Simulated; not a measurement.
# NbIr (P4/mmm): further runs

The runs below take NbIr through projected density of states, band structure, with PBE.

Program: an electronic-structure code. These are calculated values, not measurements. Logs are shortened: lines on timing, memory, paths and dates and some standing lists are left out, and cuts for length are marked.

## 1. The structure

The structure is tetragonal, space group P4/mmm (No. 123). Conventional cell: a = 2.850 Å, b = 2.850 Å, c = 3.861 Å, α = 90.00°, β = 90.00°, γ = 90.00°. Ir (site symmetry 4/mmm) is surrounded by 8 Nb at 2.79 Å and 4 Ir at 2.85 Å. Nb (site symmetry 4/mmm) is surrounded by 8 Ir at 2.79 Å and 4 Nb at 2.85 Å.

## 2. Projected density of states, PBE

Contents of input.yaml:

```yaml
crystal:
  lattice:
    - [2.850347435, 0.0, 0.0]
    - [0.0, 2.850347435, 0.0]
    - [0.0, 0.0, 3.861]
  atoms:
    - { symbol: Ir, position: [0.0, 0.0, 0.0] }
    - { symbol: Nb, position: [0.5, 0.5, 0.5] }
kpoints:
  mp_grid: { grid: [9, 9, 7] }
  band_path:
    path:
      - [0.0, 0.0, 0.0]
      - [0.0, 0.5, 0.0]
      - [0.5, 0.5, 0.0]
      - [0.0, 0.0, 0.0]
      - [0.0, 0.0, 0.5]
      - [0.0, 0.5, 0.5]
      - [0.5, 0.5, 0.5]
      - [0.0, 0.0, 0.5]
    npoints: 6
scf:
  occupations: { method: fermi_dirac, width: 0.05 }
hamiltonian:
  xc: pbe
  pseudopotentials: { kind: all_electron, lapw: { basis_error: 0.002 } }
output:
  forces: true
  stress: true
  eigenvalues: true
  fatbands: true
  dos: { projected: true, de: 0.2, e_range: [-14, 10] }
  populations: true
```

Potentials or basis: all-electron LAPW, scalar-relativistic.

Launch:

```sh
$ dft run input.yaml --threads 1 --pin off --max-ram 3072MiB --backend cpu --events-out ev --progress --plain --runs-dir out
```

Output:

```text
Warning: RAYON_NUM_THREADS=1 ignored (pool sized by the plan → 1); use --threads N
Ir: projections on atomic orbitals take those of the free atom 1s2 2s2 2p6 3s2 3p6 3d10 4s2 4p6 4d10 4f14 5s2 5p6 5d7 6s2, of charge +0.00 (hamiltonian.pseudopotentials.projection_atoms)
Nb: projections on atomic orbitals take those of the free atom 1s2 2s2 2p6 3s2 3p6 3d10 4s2 4p6 4d4 5s1, of charge +0.00 (hamiltonian.pseudopotentials.projection_atoms)
LAPW: plane waves up to 7.816 Å⁻¹, error target 2.0e-3 eV per atom; small_component_spin mean_spin; Nb in spheres of 1.366 Å, 29 of its electrons in bands, Dirac shells []; Ir in spheres of 1.425 Å, 41 of its electrons in bands, Dirac shells [] (how accurate: hamiltonian.pseudopotentials.lapw.basis_error, Limitations)
Engine: dft, x86_64-unknown-linux-gnu
Pseudopotentials: kind: all_electron
Pseudopotential: Ir, LAPW, valence charge 41, lapw/all_electron/scalar/gaussian/Ir, Koelling and Harmon's equation, gaussian nucleus
Pseudopotential: Nb, LAPW, valence charge 29, lapw/all_electron/scalar/gaussian/Nb, Koelling and Harmon's equation, gaussian nucleus
Functional definition: PBE
  parameter kappa = 0.804
  parameter beta = 0.06672455060314922
  exchange = pbe_x(kappa = kappa, mu = beta*pi^2/3)
  correlation = pbe_c(beta = beta)
Crystal: 2 atoms, lattice volume = 31.369 Å³
Basis set: ecut = 232.75767413024263 eV, 245 PW (Γ), exchange–correlation at level 2
Bands: 42, of which v1, the nominal top of the filled ones, is band 35 counted from 1 (34 counted from 0)
Symmetry: 16 space group operations
Space group: P4/mmm (ITA 123), of the structure as read, at distance tolerance 3.2e-5 Å
k-points: 60 of 567
Non-local potential: Ir, projectors of the file, none
Non-local potential: Nb, projectors of the file, none
Initial density: superposition of atomic densities (chi_scale 0.1, normalization cell, long waves kept (reshape's long-wave potential 0.00 eV rms))
Initial wavefunctions: plane waves of lowest kinetic energy (no species holds an atomic orbital)
Functional: x = pbe(κ = 0.804, μ = 0.2195149727645171), c = pbe(β = 0.06672455060314922)
iter 1 solved again at ethr=4.86e-3 eV; its pass at ethr=1.00e-1 eV (dr2=3.40e0 eV) is discarded
SCF iter   1: F=—  HF=-588974.058188 eV  |F-HF|=—  |Δ(HF+E_count)|=         —  Δρ=7.43e-2  dr2=3.40e0  ethr=4.86e-3  ⟨swp⟩=2.0  Hψ=15390  notcnv=0
preconditioner: auto → Kerker (q_TF=auto, 3.119 Å⁻¹)  [metal: Δε(μ)=0.028 eV  Ē_g=9.558 eV  σ=0.050 eV  W_gap=0.14  n_scr=18 (ndim 8)  ℏωp=24.8 eV  f_vac=0.000  D(μ)=1.10/eV (n_scr^D=6)]
iter 2 solved again at ethr=4.86e-4 eV; its pass at ethr=4.86e-3 eV (dr2=3.40e-1 eV) is discarded
SCF iter   2: F=—  HF=-588973.036853 eV  |F-HF|=—  |Δ(HF+E_count)|=    1.02e0  Δρ=2.75e-2  dr2=3.41e-1  ethr=4.86e-4  ⟨swp⟩=2.0  Hψ=12314  notcnv=0
SCF iter   3: F=—  HF=-588972.890729 eV  |F-HF|=—  |Δ(HF+E_count)|=   1.46e-1  Δρ=3.21e-2  dr2=6.62e-1  ethr=4.86e-4  ⟨swp⟩=2.0  Hψ=7380  notcnv=0
SCF iter   4: F=—  HF=-588972.777541 eV  |F-HF|=—  |Δ(HF+E_count)|=   1.13e-1  Δρ=1.66e-2  dr2=1.68e-1  ethr=4.86e-4  ⟨swp⟩=2.0  Hψ=6996  notcnv=0
SCF iter   5: F=—  HF=-588972.759867 eV  |F-HF|=—  |Δ(HF+E_count)|=         —  Δρ=5.06e-3  dr2=1.49e-2  ethr=2.41e-4  ⟨swp⟩=2.0  Hψ=6985  notcnv=0
the basis was enlarged: its passes take 389.3 KiB over the memory plan, 1 of 1 planned eigensolver slots
SCF iter   6: F=—  HF=-588972.758533 eV  |F-HF|=—  |Δ(HF+E_count)|=   1.33e-3  Δρ=1.78e-3  dr2=1.70e-3  ethr=2.13e-5  ⟨swp⟩=2.0  Hψ=7514  notcnv=0
SCF iter   7: F=—  HF=-588972.758530 eV  |F-HF|=—  |Δ(HF+E_count)|=   2.75e-6  Δρ=9.90e-4  dr2=6.98e-4  ethr=2.42e-6  ⟨swp⟩=2.0  Hψ=7514  notcnv=0
SCF iter   8: F=—  HF=-588972.758428 eV  |F-HF|=—  |Δ(HF+E_count)|=   1.02e-4  Δρ=3.83e-4  dr2=8.90e-5  ethr=9.97e-7  ⟨swp⟩=2.0  Hψ=7514  notcnv=0
SCF iter   9: F=—  HF=-588972.758420 eV  |F-HF|=—  |Δ(HF+E_count)|=   8.66e-6  Δρ=9.14e-5  dr2=6.18e-6  ethr=1.27e-7  ⟨swp⟩=2.0  Hψ=7514  notcnv=0
SCF iter  10: F=—  HF=-588972.758419 eV  |F-HF|=—  |Δ(HF+E_count)|=   9.11e-7  Δρ=5.37e-5  dr2=1.51e-6  ethr=8.83e-9  ⟨swp⟩=2.0  Hψ=7514  notcnv=0
SCF iter  11: F=—  HF=-588972.758418 eV  |F-HF|=—  |Δ(HF+E_count)|=   4.17e-7  Δρ=1.71e-5  dr2=1.34e-7  ethr=2.15e-9  ⟨swp⟩=2.0  Hψ=7514  notcnv=0
SCF iter  12: F=-588972.758418 eV  HF=-588972.758418 eV  |F-HF|=1.22e-8  |Δ(HF+E_count)|=   6.68e-8  Δρ=4.90e-6  dr2=1.01e-8  ethr=1.92e-10  ⟨swp⟩=2.0  Hψ=7514  notcnv=0
SCF 1 converged in 12 iterations: F = -588972.758418 eV  dr2 = 1.01e-8
NSCF: frozen V_eff on 43 k-points
SCF converged after 12 iterations
Free energy (F): -588972.758418 eV
Harris-Foulkes:  -588972.758418 eV  (|F-HF|=1.22e-8)
Internal energy: -588972.741999 eV  (E = F + TS)
E sigma→0 (E₀):  -588972.750208 eV
Entropy (-TS):   -0.016420 eV (-8.210 meV/atom)
Fermi energy:    25.834257 eV
--- Per-component energies (eV) ---
  E_band       = -6626.627600
  E_kinetic    = 656371.505673
  E_xc         = -12716.234570
  E_electrostatic = -1232628.013102  (all electrons and nuclei)
  E_smearing   = -0.016420  (= −TS)
  E_closure    = 0.000000  (closes the sum)
  E_atoms      = -588952.291334  (free atoms, spherical and without spin; not in F)
  Σ components = -588972.758418   (vs F -588972.758418, Δ=0.00e0)
  Basis errors (estimates in eV, not in F): energy 4.1e-4 per atom: plane waves 3.2e-4 (1.6e-4 summed), levels above the bands 7.0e-104, relativity 1.0e-7, radial functions 8.4e-5, core shells 4.6e-7; eigenvalues (radial functions only) 4.3e-6; not estimated: angular momenta, meshes, grids; target (lapw.basis_error) 2.0e-3; muffin-tin radii Nb 1.366 Å, Ir 1.425 Å
--- Forces (eV/Å), atoms counted from 1 ---
  atom   1  Ir    -0.00000000     0.00000000     0.00000000
  atom   2  Nb    -0.00000000     0.00000000     0.00000000
  max |Σ_I F_I| component: 6.93e-32 eV/Å
--- Stress (GPa, compression-positive) ---
        5.463297       0.000000       0.000000
        0.000000       5.463297       0.000000
        0.000000       0.000000       7.791119
  P = ⅓ Tr σ = 6.2392 GPa (62.392 kbar)
--- Band table (eV; the first three rows and the last of 60) ---
  k-point 0: bands = ["-317.2121", "-317.2025", "-317.2025", "-258.8829", "-258.8682", "-258.8499", "-258.8499", "-258.7991", "-166.7985", "-166.7956", "-166.7899", "-166.7899", "-166.7744", "-66.1481", "-30.5468", "-30.5423", "-30.5423", "-30.5343", "-30.4962", "-30.4962", "-30.4851", "-28.9846", "-23.0607", "-22.8994", "-22.8994", "-5.0828", "-4.5509", "-4.5509", "17.3711", "19.9482", "20.3556", "23.5897", "23.5897", "24.8988", "25.5658", "27.3679", "29.6898", "30.2955", "30.3430", "30.3430", "37.3489", "37.3489"]
  k-point 1: bands = ["-317.2121", "-317.2025", "-317.2025", "-258.8829", "-258.8682", "-258.8499", "-258.8499", "-258.7991", "-166.7985", "-166.7956", "-166.7899", "-166.7899", "-166.7744", "-66.1481", "-30.5469", "-30.5423", "-30.5423", "-30.5343", "-30.4962", "-30.4962", "-30.4851", "-28.9861", "-23.0576", "-22.8992", "-22.8992", "-5.1029", "-4.5525", "-4.5525", "17.6652", "20.1332", "20.4714", "23.7193", "23.7193", "24.6364", "25.6067", "26.9436", "28.9263", "29.7635", "29.7635", "30.2076", "38.2578", "38.2578"]
  k-point 2: bands = ["-317.2121", "-317.2025", "-317.2025", "-258.8829", "-258.8682", "-258.8499", "-258.8499", "-258.7991", "-166.7985", "-166.7956", "-166.7899", "-166.7899", "-166.7744", "-66.1480", "-30.5469", "-30.5423", "-30.5423", "-30.5343", "-30.4962", "-30.4962", "-30.4851", "-28.9895", "-23.0509", "-22.8987", "-22.8987", "-5.1477", "-4.5559", "-4.5559", "18.4510", "20.6216", "20.7834", "24.0181", "24.0671", "24.0671", "25.6372", "25.7033", "27.6929", "28.6398", "28.6398", "30.0074", "40.3562", "40.3562"]
  k-point 59: bands = ["-317.2121", "-317.2025", "-317.2025", "-258.8829", "-258.8682", "-258.8499", "-258.8499", "-258.7991", "-166.7985", "-166.7956", "-166.7899", "-166.7899", "-166.7744", "-66.1265", "-30.5457", "-30.5450", "-30.5450", "-30.5324", "-30.4957", "-30.4957", "-30.4861", "-28.7688", "-23.1196", "-23.1191", "-23.0137", "-5.3747", "-5.3740", "-4.9427", "21.2144", "21.8921", "22.1877", "22.3479", "23.7063", "23.9389", "24.9870", "27.2312", "28.4640", "31.2777", "32.5308", "35.1673", "35.9831", "36.3439"]
--- Löwdin populations: 2 sites ---
  site symbol       q [e]
     0     Ir     76.7225
     1     Nb     41.0537
  spilling = 0.001897 (of n_electrons = 118.000000)
```

Wall time 70 s (1 thread of AMD EPYC (Zen 3), shared host); peak memory 0.43 GiB.

What came out:

```yaml
Free_energy: -588972.7584 eV
Pressure: 6.2 GPa
Band_gap_along_the_path: none (metal or under the smearing width)
```

Stress tensor (GPa, compression positive):
```
5.46 0.00 0.00
0.00 5.46 0.00
0.00 0.00 7.79
```

Levels at the corners of the path, in eV from the Fermi level:
```tsv
point	band 32	band 33	band 34	band 35	band 36	band 37	band 38	band 39
Γ	-2.24	-2.24	-0.94	-0.27	1.53	3.86	4.46	4.51
X	-3.23	-1.81	-1.77	-1.54	-1.01	1.18	2.69	2.79
M	-5.30	1.43	2.09	2.91	2.91	4.30	4.32	4.32
Γ	-2.24	-2.24	-0.94	-0.27	1.53	3.86	4.46	4.51
Z	-2.48	-1.97	-1.32	-1.32	-0.04	0.99	1.80	1.80
R	-2.58	-2.34	-0.43	0.53	1.29	1.67	3.59	4.39
A	-3.43	-2.12	-2.12	-1.29	1.44	2.53	5.97	6.72
Z	-2.48	-1.97	-1.32	-1.32	-0.04	0.99	1.80	1.80
```

States per cell in windows of 0.5 eV (zero at the Fermi level; states under -8 eV left out):
| from (eV) | total | Ir1 5d | Nb2 4d | Ir1 6s | Nb2 5s | Nb2 4p | Nb2 4s |
| --- | --- | --- | --- | --- | --- | --- | --- |
| -8.0 | 0.05 | 0.00 | 0.00 | 0.02 | 0.02 | 0.00 | 0.00 |
| -7.5 | 0.09 | 0.00 | 0.00 | 0.04 | 0.03 | 0.00 | 0.00 |
| -7.0 | 0.13 | 0.01 | 0.01 | 0.06 | 0.04 | 0.00 | 0.00 |
| -6.5 | 0.31 | 0.06 | 0.06 | 0.12 | 0.05 | 0.01 | 0.00 |
| -6.0 | 0.52 | 0.15 | 0.16 | 0.14 | 0.05 | 0.01 | 0.00 |
| -5.5 | 0.96 | 0.44 | 0.31 | 0.13 | 0.07 | 0.01 | 0.00 |
| -5.0 | 1.48 | 0.90 | 0.42 | 0.06 | 0.09 | 0.01 | 0.01 |
| -4.5 | 1.28 | 0.84 | 0.33 | 0.02 | 0.07 | 0.01 | 0.00 |
| -4.0 | 1.14 | 0.81 | 0.27 | 0.02 | 0.02 | 0.01 | 0.00 |
| -3.5 | 1.01 | 0.71 | 0.24 | 0.02 | 0.02 | 0.01 | 0.00 |
| -3.0 | 1.34 | 0.94 | 0.29 | 0.05 | 0.02 | 0.01 | 0.00 |
| -2.5 | 1.39 | 0.99 | 0.30 | 0.05 | 0.02 | 0.01 | 0.00 |
| -2.0 | 1.13 | 0.71 | 0.31 | 0.03 | 0.04 | 0.00 | 0.00 |
| -1.5 | 0.95 | 0.48 | 0.35 | 0.02 | 0.05 | 0.00 | 0.00 |
| -1.0 | 1.17 | 0.44 | 0.60 | 0.02 | 0.06 | 0.00 | 0.00 |
| -0.5 | 1.03 | 0.36 | 0.55 | 0.02 | 0.05 | 0.00 | 0.00 |
| 0.0 | 0.73 | 0.20 | 0.45 | 0.01 | 0.03 | 0.00 | 0.00 |
| 0.5 | 0.51 | 0.13 | 0.33 | 0.01 | 0.01 | 0.00 | 0.00 |
| 1.0 | 0.49 | 0.18 | 0.28 | 0.00 | 0.02 | 0.00 | 0.00 |
| 1.5 | 1.28 | 0.38 | 0.80 | 0.02 | 0.04 | 0.00 | 0.00 |
| 2.0 | 0.95 | 0.27 | 0.59 | 0.03 | 0.02 | 0.00 | 0.00 |
| 2.5 | 0.97 | 0.19 | 0.68 | 0.05 | 0.02 | 0.00 | 0.00 |
| 3.0 | 0.70 | 0.13 | 0.48 | 0.05 | 0.02 | 0.00 | 0.00 |
| 3.5 | 0.99 | 0.20 | 0.69 | 0.04 | 0.02 | 0.00 | 0.00 |
| 4.0 | 0.80 | 0.15 | 0.55 | 0.03 | 0.03 | 0.00 | 0.00 |
| 4.5 | 0.35 | 0.05 | 0.20 | 0.03 | 0.03 | 0.00 | 0.00 |
| 5.0 | 0.30 | 0.03 | 0.14 | 0.03 | 0.03 | 0.00 | 0.00 |
| 5.5 | 0.25 | 0.02 | 0.07 | 0.04 | 0.03 | 0.00 | 0.00 |
| 6.0 | 0.30 | 0.02 | 0.07 | 0.06 | 0.04 | 0.00 | 0.00 |
| 6.5 | 0.48 | 0.02 | 0.10 | 0.10 | 0.11 | 0.00 | 0.01 |
| 7.0 | 0.37 | 0.01 | 0.06 | 0.05 | 0.09 | 0.00 | 0.00 |
| 7.5 | 0.27 | 0.01 | 0.02 | 0.05 | 0.06 | 0.00 | 0.00 |

Caveat: spin-orbit coupling is left out, which moves the levels of the heavy elements.

## 3. Band structure, PBE, spin-orbit coupling, no magnetisation

Changes to input.yaml since step 2:

```diff
@@ -9,3 +9,3 @@
 kpoints:
-  mp_grid: { grid: [9, 9, 7] }
+  mp_grid: { grid: [7, 7, 5] }
   band_path:
@@ -20,3 +20,3 @@
       - [0.0, 0.0, 0.5]
-    npoints: 6
+    npoints: 12
 scf:
@@ -26,2 +26,5 @@
   pseudopotentials: { kind: all_electron, lapw: { basis_error: 0.002 } }
+magnetization:
+  noncollinear: true
+  spin_orbit: true
 output:
@@ -30,4 +33 @@
   eigenvalues: true
-  fatbands: true
-  dos: { projected: true, de: 0.2, e_range: [-14, 10] }
-  populations: true
```

Potentials or basis: all-electron LAPW, relativistic spinors.

Launch:

```sh
$ dft run input.yaml --threads 1 --pin off --max-ram 3072MiB --backend cpu --events-out ev --progress --plain --runs-dir out
```

Run time: 6.7 min. Hardware: 1 thread of AMD EPYC (Zen 3), shared host; peak memory 0.64 GiB.

Results (log left out):

* Free energy: -589817.6031 eV
* Pressure: 6.5 GPa
* Band gap along the path: none (metal or under the smearing width)

Stress tensor (GPa, compression positive):
```
6.98 0.00 0.00
0.00 6.98 0.00
0.00 0.00 5.64
```

Levels at the corners of the path, in eV from the Fermi level:
| point | band 66 | band 67 | band 68 | band 69 | band 70 | band 71 | band 72 | band 73 | band 74 | band 75 |
| --- | --- | --- | --- | --- | --- | --- | --- | --- | --- | --- |
| Γ | -2.22 | -1.04 | -1.04 | -0.21 | -0.21 | 1.49 | 1.49 | 3.61 | 3.61 | 4.33 |
| X | -1.89 | -1.89 | -1.89 | -1.60 | -1.60 | -0.97 | -0.97 | 1.13 | 1.13 | 2.64 |
| M | 1.29 | 1.94 | 1.94 | 2.19 | 2.19 | 3.20 | 3.20 | 4.22 | 4.22 | 4.26 |
| Γ | -2.22 | -1.04 | -1.04 | -0.21 | -0.21 | 1.49 | 1.49 | 3.61 | 3.61 | 4.33 |
| Z | -2.46 | -1.29 | -1.29 | -1.23 | -1.23 | 0.02 | 0.02 | 0.84 | 0.84 | 1.68 |
| R | -2.16 | -0.49 | -0.49 | 0.24 | 0.24 | 1.27 | 1.27 | 1.61 | 1.61 | 3.54 |
| A | -2.42 | -1.99 | -1.99 | -1.29 | -1.29 | 1.38 | 1.38 | 2.47 | 2.47 | 5.92 |
| Z | -2.46 | -1.29 | -1.29 | -1.23 | -1.23 | 0.02 | 0.02 | 0.84 | 0.84 | 1.68 |

Caveat: the k mesh is thin for a metal, which can move the energy by tens of meV per atom.
